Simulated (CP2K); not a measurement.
The system is TaN.

```xyz
6
Lattice="5.1850 0.0000 0.0000 -2.5925 4.4903 0.0000 0.0000 0.0000 2.9080" Properties=species:S:1:pos:R:3 pbc="T T T"
Ta   -2.1627    3.9097    0.0769
Ta    0.5928    3.7946    1.6131
Ta    2.3020    1.6995    1.1351
N    -0.3133    4.1534    2.5920
N     1.2001    2.2698    0.2174
N     3.5661    2.1344    0.1814
```

The cell isn't the ideal one: all atoms moved at random.

Base run:

- Program: CP2K 2026.2
- Functional: revPBE
- Dispersion: D3(BJ)+ATM
- Potentials or basis: POTENTIAL_UZH Ta GTH-PBE-q13, N GTH-PBE-q5; DZVP-MOLOPT-PBE-GTH basis
- Density cutoff: 6123 eV
- k mesh: 6 × 6 × 9
- Occupations: fermi-dirac, width 0.05 eV
- Spin: no spin polarisation

Its results: band gap on the k mesh none (metal or under the smearing width); pressure 136.1 GPa; largest force 45.764 eV/Å.

**Question.** The run is repeated on the same cell with these changes: dispersion from D3(BJ)+ATM to D3(BJ). What comes out?

**Answer.** Band gap on the k mesh none (metal or under the smearing width); pressure 135.1 GPa; largest force 45.764 eV/Å.

Caveats: the pressure on the cell as given is tens of GPa; the potentials were made for another functional, which shifts forces and pressure; the basis of atomic orbitals isn't converged, which shifts pressures, moduli and gaps; pairwise dispersion overbinds metals, which lowers pressure and volume.

Of two timed runs behind this (inputs of 6 atoms), the shorter took 2.6 min of wall time and the longer 3.4 min, on one thread of Arm Neoverse V2. Of these: revPBE+D3(BJ) single point, 2.6 min. Launch command: `OMP_NUM_THREADS=1 cp2k.psmp -i tan_scf.inp -o tan_scf.out`. The hosts were shared with other jobs.
